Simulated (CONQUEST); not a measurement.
The system is SnS2 (Berndtite-2T).

```
CELL_PARAMETERS angstrom
3.63900 0.00000 0.00000
0.00000 5.86800 0.00000
0.00000 0.00000 6.30293
ATOMIC_POSITIONS crystal
Sn 0.49345 0.00451 0.49508
Sn 0.99345 0.00451 0.99508
S 0.00239 0.74897 0.33016
S 0.50239 0.74897 0.83016
S 0.49968 0.24460 0.16807
S 0.99968 0.24460 0.66807
```

The cell isn't the ideal one: atoms moved at random, drawn with an rms of 0.05 Å.

Base run:

* Program: CONQUEST 1.3
* Functional: PBE
* Potentials or basis: PseudoDojo NC PBE, DZP, multi-site functions of range 6.5 bohr, grid cutoff 120 Ha
* k mesh: 7 × 5 × 4
* Occupations: fermi-dirac, width 0.05 eV
* Spin: no spin polarisation

Its results: band gap on the k mesh 2.09 eV; pressure 9.3 GPa; largest force 1.426 eV/Å.

Task: The run is repeated on the same cell with these changes: potentials or basis from PseudoDojo NC PBE, DZP, multi-site functions of range 6.5 bohr, grid cutoff 120 Ha to PseudoDojo NC PBE, DZP, grid cutoff 150 Ha. What comes out?

Result: Band gap on the k mesh 1.38 eV; pressure 6.5 GPa; largest force 1.115 eV/Å.

Caveats: spin-orbit coupling is left out, which moves the levels of the heavy elements; an odd mesh through Γ misses points on the zone boundary, where band edges often lie; the basis of atomic orbitals isn't converged, which shifts pressures, moduli and gaps; multi-site functions contract the basis, which raises the energy a little and makes forces and stress less exact (some runs).

Run times: of two timed runs behind this (PBE single point), the shorter needed 55 s of wall time and the longer 82 s, on one thread of Intel Xeon Platinum 8375C (Ice Lake) or Intel Xeon Platinum 8488C (Sapphire Rapids). Launch command: `Conquest`. The hosts were shared, so the times are rough.
